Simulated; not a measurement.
## RuSb2

The computed numbers are results of r²SCAN, scalar-relativistic (no spin polarisation) in a plane-wave PAW code at 500 eV, 6×4×10 k-mesh, Gaussian smearing of 0.05 eV; PAW files: the program's generated set soft_2.

```
Sb Ru
1.0
     5.97912    0.00000    0.00000
     0.00000    6.71437    0.00000
     0.00000    0.00000    3.21396
Sb Ru
4 2
Direct
  0.18251 0.35883 0.00000
  0.81749 0.64117 0.00000
  0.68251 0.14117 0.50000
  0.31749 0.85883 0.50000
  0.00000 0.00000 0.00000
  0.50000 0.50000 0.50000
```

The chain of runs began from a cell as deposited in COD, expanded in volume.

The cell has space group Pnnm (read at 0.01 Å). In it the stress is -0.01, -0.01, 0.00, 0.00, 0.00, 0.00 GPa and the largest force component 0.001 eV/Å. Each change below starts from this cell, without further relaxation. Stress is in GPa, positive in compression, in the order xx, yy, zz, yz, xz, xy; energies are counted from the cell above.

Q: What happens when atom 6 (Ru) is moved by 0.02 Å along y?

A: The energy changes by 2.6 meV per cell, and the force on it along the shift is -0.263 eV/Å (−F/u = 13.14 eV/Å²). Stress: 0.00, 0.02, 0.01, 0.00, 0.00, -0.01.
| atom | Fx (eV/Å) | Fy | Fz |
| --- | --- | --- | --- |
| Sb1 | 0.034 | 0.048 | 0.000 |
| Sb2 | 0.036 | 0.051 | 0.000 |
| Sb3 | -0.026 | 0.070 | 0.000 |
| Sb4 | -0.029 | 0.075 | 0.000 |
| Ru5 | 0.016 | 0.019 | 0.000 |
| Ru6 | -0.031 | -0.263 | 0.000 |
In a harmonic crystal the energy would rise by −½F·u = ½ × 13.14 × 0.02² eV = 2.6 meV, which matches.

Q: A single strain component, atoms carried along, gave the stress 2.72, 0.77, 0.98, 0.00, 0.00, 0.00. Which component, and about how large?

A: An engineering strain of -1 % in xx; the energy changes by 10.8 meV per cell.

Q: All atoms and the cell are disturbed at random:
```
CELL_PARAMETERS angstrom
6.00039 -0.06382 -0.12274
-0.07167 6.76348 0.00556
-0.06598 0.00266 3.18015
ATOMIC_POSITIONS crystal
Sb 0.19780 0.35768 0.01192
Sb 0.80551 0.64897 0.01178
Sb 0.66622 0.14856 0.50017
Sb 0.30321 0.86518 0.47689
Ru 0.00895 0.98489 0.99518
Ru 0.51831 0.49472 0.50406
```
Give the energy change, the stress and the forces.

A: 735.6 meV per cell; stress 4.47, 0.95, 5.13, -0.30, 5.95, 2.77 GPa. The gap on the mesh goes from 0.16 eV to zero (metallic).
```tsv
atom	Fx (eV/Å)	Fy	Fz
Sb1	-1.274	-0.024	-0.379
Sb2	1.487	-0.351	0.135
Sb3	1.442	-1.079	-0.003
Sb4	1.625	-1.278	1.005
Ru5	-1.828	2.018	-0.667
Ru6	-1.452	0.713	-0.091
```

For elements this heavy, spin–orbit coupling would shift levels and gaps; it isn't included here. Spin–orbit coupling shifts the heavy anion's p levels by more than this gap and may close it.

Timing: 4 timed runs behind this (r2SCAN single point; inputs of 6 atoms) needed 14 to 70 s of wall time each, on 4 threads of Arm Neoverse V2. Launch command: `dft run input.yaml --threads 4 --pin off --max-ram 7168MiB --backend cpu --events-out ev --progress --plain --runs-dir out`. The hosts were shared with other jobs. The program was a development build.
